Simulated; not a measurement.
**Ge (Germanium): a relaxation**

The task is a relaxation on Ge (Germanium). The structure is shown as the input types it.

Program: an electronic-structure code. Level of theory: DFT, PBE, PAW with the program's default frozen-core files, scalar-relativistic (as first typed). These are calculated values, not measurements.

**What was measured.**

The values are for bulk germanium in the cubic diamond structure (Fd-3m); all but the Raman line are taken from reference works and serve as general guides rather than fine tests. The room-temperature lattice constant is 0.5658 nm [5] and the density at 298 K is 5.3234 g/cm³ [6]; the two agree to within 0.1%. At room temperature the linear thermal expansion coefficient is 5.8 × 10⁻⁶ /K and the specific heat is 0.31 J/(g K) [7]. The room-temperature elastic constants are C11 = 1.289, C12 = 0.483 and C44 = 0.671, in units of 10¹² dyn/cm² [3]. Coherent inelastic neutron scattering at room temperature puts the zone-centre optical phonon at 9.02 ± 0.02 THz [1]. Micro-Raman scattering with 488 nm excitation gives 301 cm⁻¹ for the same mode in a bulk reference sample [8], which agrees within the neutron uncertainty. At X the neutron frequencies are 2.38 ± 0.02 THz (TA), 7.14 ± 0.02 THz (the degenerate LA/LO mode) and 8.17 ± 0.03 THz (TO) [1]. At L they are 1.87 ± 0.02 THz (TA), 6.63 ± 0.04 THz (LA), 7.27 ± 0.02 THz (the optical mode of L1 symmetry) and 8.55 ± 0.03 THz (TO) [1].

The fundamental gap is indirect, from Γ8 to L6, and magnetotransmission at 1.5 K gives 0.744 ± 0.001 eV [4]. The 1S indirect exciton, measured at 2.1 and 5.1 K, lies at 0.74046 ± 0.00003 eV [4], lower by the exciton binding energy of roughly 4 meV, so it is not itself the band gap. The direct gap at Γ, from magnetoabsorption, is 0.898 ± 0.001 eV at 1.5 K and 0.805 ± 0.001 eV at 293 K [4], a fall of 0.093 eV on warming. Electroreflectance at 10 K gives a valence-band spin-orbit splitting of 0.297 eV [4]. A static calculation without spin-orbit coupling misses the rise of the valence-band top by a third of this splitting, about 0.1 eV, as well as the zero-point lowering of the gaps, and both omissions make its gaps larger. The pressure coefficients are 5 × 10⁻⁶ eV cm²/kgf for the indirect gap and 12 × 10⁻⁶ eV cm²/kgf for the direct gap [9], or about 0.05 and 0.12 eV/GPa. The static dielectric constant at room temperature is 16.0 [7].

Cyclotron and magnetophonon resonance over 30–100 K give electron masses at the L minimum of 0.0807 ± 0.0008 m0 (transverse) and 1.57 ± 0.03 m0 (longitudinal) [2]. At 30 K the electron mass at Γ is 0.0380 ± 0.0005 m0 from piezomagnetoreflectance, and the split-off hole mass is 0.095 ± 0.007 m0 from piezomagnetoabsorption [2]. Cyclotron resonance at 4 K, with the field along [100], [110] and [111] in turn, gives heavy-hole masses of 0.284 ± 0.001, 0.352 ± 0.004 and 0.376 ± 0.001 m0, and light-hole masses of 0.0438 ± 0.0003, 0.0430 ± 0.0003 and 0.0426 ± 0.0002 m0 [2]. These hole masses describe orbits around the field direction, not the band curvature along it.

Sources

[1] a printed reference work, on heat capacities and phonon frequencies of group IV semiconductors
[2] a printed reference work, on effective masses and transport in group IV semiconductors
[3] a printed reference work, on silicon and semiconductor properties for mechanical sensors
[4] a printed reference work, on band gaps and excitons of Group IV semiconductors
[5] a printed reference work, on introduction to compound semiconductors and their properties
[6] a printed reference work, on unit conversions and silicon and germanium properties
[7] a printed reference work, on semiconductor property tables for germanium, silicon, gallium arsenide
[8] "Defect-free high Sn-content GeSn on insulator grown by rapid melting growth" (2016, doi:10.1038/srep38386)
[9] a printed reference work, on pressure dependence of semiconductor energy gaps

The values used for the comparison:

“Electronic and optical properties of SixGe1-x-ySny alloys lattice-matched to Ge”, 2021, arxiv:2109.02782 reports, for a bulk crystal of Ge at 300 K: band gap 0.807 eV (direct).

How close the calculation comes is told below.

### Step 1. The starting structure

It takes space group Fd-3m (No. 227, cubic). Conventional cell: a = 5.732 Å, b = 5.732 Å, c = 5.732 Å, α = 90.00°, β = 90.00°, γ = 90.00°. Around Ge (site symmetry -43m) lie 4 Ge at 2.48 Å.

Structure file:

```cif
data_structure
_symmetry_space_group_name_H-M 'P 1'
_symmetry_Int_Tables_number 1
_cell_length_a 4.0533
_cell_length_b 4.0533
_cell_length_c 4.0533
_cell_angle_alpha 60.000
_cell_angle_beta 60.000
_cell_angle_gamma 60.000
_cell_volume 47.09
loop_
_atom_site_label
_atom_site_type_symbol
_atom_site_fract_x
_atom_site_fract_y
_atom_site_fract_z
_atom_site_occupancy
Ge1 Ge 0.00000 0.00000 0.00000 1
Ge2 Ge 0.25000 0.25000 0.25000 1
```

### Step 2. Running it

input.yaml

```yaml
crystal:
  lattice:
    - [0.0, 2.8661367691, 2.8661367691]
    - [2.8661367691, 0.0, 2.8661367691]
    - [2.8661367691, 2.8661367691, 0.0]
  atoms:
    - { symbol: Ge, position: [0.0, 0.0, 0.0] }
    - { symbol: Ge, position: [0.25, 0.25, 0.25] }
kpoints:
  mp_grid: { grid: [10, 9, 11] }
scf:
  occupations: { method: fermi_dirac, width: 0.05 }
  max_iter: 60
hamiltonian:
  xc: pbe
  pseudopotentials: { kind: paw }
output:
  forces: true
  stress: true
  efg: { contact_densities: true }
relax:
  f_tol: 0.005
  max_steps: 80
  cell: {}
```

The run is started by

```console
dft run input.yaml --threads 1 --pin off --max-ram 2048MiB --backend cpu --events-out ev --progress --plain --runs-dir out
```

What happens when this is run?

This run ends as converged, with warnings (symmetry narrowed by mesh). Its log warns: «crystal.symmetry: narrowed to the stabiliser of the k-point mesh — unitary ops 48 → 2; excluded 46 operations that carry a point of the 10×9×11 mesh (shift [0, 0 ...»

Look at the input: kpoints.mp_grid.grid is [10, 9, 11]. The mesh doesn't respect the lattice's symmetry: fewer operations survive, and spurious anisotropy appears.

The test: set kpoints.mp_grid.grid to [10, 10, 10].

Time and hardware: of two timed runs behind this (inputs of 2 atoms), the shorter needed 33 s of wall time and the longer 68 s, on one thread of Arm Neoverse V1. The hosts were shared, so the times are rough. The program was a development build.
